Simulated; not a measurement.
Runs of the program on EuCo2As2. Symmetry: I4/mmm, No. 139, tetragonal system. The conventional cell has a = 4.024 Å, b = 4.024 Å, c = 10.417 Å, α = 90.00°, β = 90.00°, γ = 90.00°. Eu (site symmetry 4/mmm) is surrounded by 8 As at 3.20 Å and 8 Co at 3.29 Å. As (site symmetry 4mm) is surrounded by 4 Co at 2.32 Å. Co (site symmetry -4m2) has 4 As at 2.32 Å as nearest neighbours. The cell is a database's computed one.

```tsv
task	spin	k mesh	points for each segment of the path	gap on the mesh (eV)	pressure (GPa)	moment (μB)	largest force (eV/Å)
single point	collinear, ferromagnetic start	9 × 9 × 9	-	none	-4.1	8.37	0.21
single point	collinear, antiferromagnetic start	9 × 9 × 9	-	none	-4.1	8.37	0.21
single point	collinear, random start	9 × 9 × 9	-	none	-4.0	5.36	0.19
band structure	collinear, ferromagnetic start	9 × 9 × 9	14	none	-4.1	8.37	0.21
single point	off	9 × 9 × 9	-	none	-8.2	-	0.39
single point	non-collinear, random start	7 × 7 × 7	-	none	-4.1	8.41	(a)
band structure	non-collinear, ferromagnetic start, SOC	9 × 9 × 9	14	none	(b)	(c)	0.23
```

Alike in all rows: level PBEsol; potentials or basis built-in PAW; cell as given; cutoff (eV) 420; smearing fermi-dirac 0.05 eV.

**Question.** Fill in the values left out.

**Answer.** (a) 0.20; (b) -4.2; (c) 8.29.

Caveats: without U or exact exchange the f levels are misplaced, which can close gaps and shift moments and volumes; the PAW data sets come from PBE, with cores solved anew for the run's functional, which leaves a small shift of forces and pressure; spin-orbit coupling is left out, which moves the levels of the heavy elements (some runs); the starting moments weren't kept (some runs); the thresholds are loose for stress (some runs).

A k mesh can miss the band edges, and rows without SOC leave out spin-orbit coupling on As, Eu.

A gap of «none» marks a metal or a gap under the smearing width.

Wall time of the runs with 5 atoms in the input: PBEsol single point (5 runs), 13 s to 7 min each on 2 threads of Arm Neoverse V2; PBEsol band structure, 2.1 min on 2 threads of Arm Neoverse V1; PBEsol band structure with spin-orbit coupling, 29 min on 2 threads of Arm Neoverse V1. Launch command: `dft run input.yaml --threads 2 --pin off --max-ram 5632MiB --backend cpu --events-out ev --progress --plain --runs-dir out`. Each time covers all that its run computed. The hosts were shared, so the times are rough. The program was a development build.
